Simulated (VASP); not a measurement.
## CuO: equation of state with PBEsol

The system is CuO.

```
Cu O
1.0
     1.99097   -2.15355    0.00000
     1.99097    2.15355    0.00000
     0.00000    0.00000    5.15593
Cu O
2 2
Direct
  0.50000 0.00000 0.00000
  0.00000 0.50000 0.50000
  0.50000 0.50000 0.25000
  0.50000 0.50000 0.75000
```

Measurements of this composition are mostly on another form, of space group No. 15.

```json
{"Program": "VASP 6.6.1", "Task": "equation of state", "Functional": "PBEsol", "Potentials or basis": "VASP PAW PBE potentials, release 64 (Cu, O)", "Cutoff": "520 eV", "k mesh": "9 × 9 × 5", "Occupations": "fermi-dirac, width 0.05 eV", "Spin": "no spin polarisation", "Ladder": "free", "Further INCAR settings": "ALGO = Normal; EDIFF = 1e-07; NBANDS = 25"}
```

The equilibrium volume is 10.70 Å³/atom and the bulk modulus at fixed shape and positions is 172 GPa. The pressure derivative of the bulk modulus is 4.7.

Energy against volume, from the lowest point:
| volume (Å³/atom) | energy (meV/atom) |
| --- | --- |
| 10.390 | 4.78 |
| 10.611 | 0.00 |
| 10.832 | 0.39 |
| 11.053 | 5.37 |
| 11.274 | 14.43 |
| 11.496 | 27.12 |
| 11.717 | 43.05 |

All runs of the series together: 3.7 min on 1 thread of Intel(R) Xeon(R) 6975P-C (Granite Rapids), with other jobs on the host.

Caveat: the cell was scaled at fixed shape and fractional positions, which overstates the stiffness of a crystal with free parameters, most of all of layers and chains; the PAW data sets were made with another functional, which shifts forces and pressure a little; the run has no spin polarisation.
